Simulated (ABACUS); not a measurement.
# Rh: equation of state with rPW86PBE

The system is Rh.

```
Rh
1.0
     0.00000    1.89785    1.89785
     1.89785    0.00000    1.89785
     1.89785    1.89785    0.00000
Rh
1
Direct
  0.00000 0.00000 0.00000
```

```yaml
Program: ABACUS 3.10.1
Task: equation of state
Functional: rPW86PBE
Potentials_or_basis: SG15 ONCV 1.2 PBE
Cutoff: 1211 eV
Density_cutoff: 4844 eV
Basis: plane waves
k_mesh: 10 × 10 × 10
Occupations: fermi-dirac, width 0.05 eV
Spin: no spin polarisation
```

```
Equilibrium volume : 14.72 Å³/atom (rough: see the caveat)
Bulk modulus       : 223 GPa (rough)
```

Energy against volume, from the lowest point:
```tsv
volume (Å³/atom)	energy (meV/atom)
12.851	216.35
13.398	98.19
13.945	29.45
14.492	0.00
```

All runs of the series together: 16 s on 4 threads of Intel(R) Xeon(R) Platinum 8488C (Sapphire Rapids), on a shared host.

Caveat: the minimum lies near or beyond the end of the volumes run; the potentials were made for another functional, which shifts forces and pressure.
